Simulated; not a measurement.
Crystal: Nb3In.

```
In Nb
1.0
     1.73763   -2.32510    0.00000
     1.73763    2.32510    0.00000
     0.00000    0.00000    9.45286
In Nb
1 3
Direct
  0.00000 0.00000 0.00000
  0.50000 0.50000 0.25668
  0.00000 0.00000 0.50000
  0.50000 0.50000 0.74332
```

The cell comes from a database or a generator and needn't be the stable form of this composition.

Base run:

| Property | Result |
| --- | --- |
| Program | unnamed code |
| Functional | r2SCAN |
| Potentials or basis | all-electron LAPW, scalar-relativistic |
| Cutoff | 219 eV (chosen from the basis error) |
| Basis error allowed | 0.002 eV/atom |
| k mesh | 10 × 10 × 3 |
| Occupations | fermi-dirac, width 0.05 eV |
| Spin | no spin polarisation |

Its results: pressure -1.6 GPa; largest force 0.091 eV/Å.

Task: The run is repeated on the same cell with these changes: functional from r2SCAN to LDA. What comes out?

Result: Pressure -9.2 GPa; largest force 0.231 eV/Å.

Wall times with 4 atoms in the input: r2SCAN band structure, 68 s; LDA band structure, 79 s. They ran on 2 threads of AMD EPYC 7R43 (Zen 3). The times give a sense of scale, and aren't a controlled comparison. The hosts were shared with other jobs. The program was a development build.
